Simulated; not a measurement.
Here is a calculation.

input.yaml

```yaml
crystal:
  lattice:
    - [3.88551, 0.0, 0.0]
    - [0.0, 3.88551, 0.0]
    - [0.0, 0.0, 7.3489]
  atoms:
    - { symbol: Bi, position: [0.0, 0.5, 0.67096] }
    - { symbol: Bi, position: [0.5, 0.0, 0.32904] }
    - { symbol: Cl, position: [0.5, 0.0, 0.8528] }
    - { symbol: Cl, position: [0.0, 0.5, 0.1472] }
    - { symbol: O, position: [0.5, 0.5, 0.5] }
    - { symbol: O, position: [0.0, 0.0, 0.5] }
hamiltonian:
  xc: pbesol
  pseudopotentials: { kind: paw }
kpoints:
  mp_grid: { grid: [7, 7, 4] }
scf:
  occupations: { method: fermi_dirac, width: 0.05 }
output:
  forces: true
  stress: true
  eigenvalues: true
```

Potentials or basis: built-in PAW.

Command:

```bash
$ dft run input.yaml --threads 2 --pin off --max-ram 5632MiB --backend cpu --events-out ev --progress --plain --runs-dir out
```

What does it give for the band gap on the k mesh?

2.52 eV, indirect (least direct gap 2.92 eV).

Predict the pressure.

-0.2 GPa.

What does it give for the largest force?

0.097 eV/Å.

Forces on the atoms (eV/Å):
```
Bi   0.000  0.000  0.097
Bi   0.000  0.000 -0.097
Cl   0.000  0.000 -0.078
Cl   0.000  0.000  0.078
O    0.000  0.000  0.000
O    0.000  0.000  0.000
```

Caveat: odd divisions of the mesh miss points on the zone boundary, where band edges often lie, so the gap on the mesh can be too wide; spin-orbit coupling is left out, which as a rule narrows the gap of such compounds by several tenths of an eV; the PAW data sets come from PBE, with cores solved anew for the run's functional, which leaves a small shift of forces and pressure. A k mesh can miss the band edges.
